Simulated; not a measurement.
The system is NbC (Niobocarbide).

```xyz
2
Lattice="0.0000 2.2346 2.2346 2.2346 0.0000 2.2346 2.2346 2.2346 0.0000" Properties=species:S:1:pos:R:3 pbc="T T T"
Nb    0.0000    0.0000    0.0000
C     2.2346    2.2346    2.2346
```

| Property | Result |
| --- | --- |
| Program | unnamed code |
| Task | relaxation of cell and atoms |
| Functional | revPBE |
| Dispersion | D3(BJ) |
| Potentials or basis | built-in PAW |
| Cutoff | 420 eV (not typed: the program's choice for these potentials) |
| k mesh | 10 × 10 × 10 |
| Occupations | fermi-dirac, width 0.05 eV |
| Spin | no spin polarisation |

At the start: volume 11.16 Å³/atom.

Task: Where does the relaxation end?

Result: It ends after 5 steps and the volume is 10.87 Å³/atom (-2.6 %); space group Fm-3m (No. 225, to 0.05 Å).

The path:
| step | energy change (eV) | largest force (eV/Å) | volume (Å³) |
| --- | --- | --- | --- |
| 1 | 0.0000 | 0.0000 | 22.32 |
| 2 | -0.0124 | 0.0000 | 21.45 |
| 3 | -0.0158 | 0.0000 | 21.75 |
| 4 | -0.0158 | 0.0000 | 21.73 |
| 5 | -0.0150 | 0.0000 | 21.73 |

Final structure:
```
Nb C
1.0
     0.00000    2.21500    2.21500
     2.21500    0.00000    2.21500
     2.21500    2.21500    0.00000
Nb C
1 1
Direct
  0.00000 0.00000 0.00000
  0.50000 0.50000 0.50000
```

Caveat: the plane-wave basis is chosen anew once the cell has moved, so the energies of steps on either side of that aren't comparable; pairwise dispersion overbinds metals, which lowers pressure and volume; the PAW data sets come from PBE, with cores solved anew for the run's functional, which leaves a small shift of forces and pressure.

Cost: the revPBE+D3(BJ) cell relaxation behind this (2 atoms in its input) took 3 s of wall time on 2 threads of Arm Neoverse V1, with a peak memory of 0.29 GiB. Command: `dft run input.yaml --threads 2 --pin off --max-ram 5632MiB --backend cpu --events-out ev --progress --plain --runs-dir out`. The host was shared with other jobs. The program was a development build.
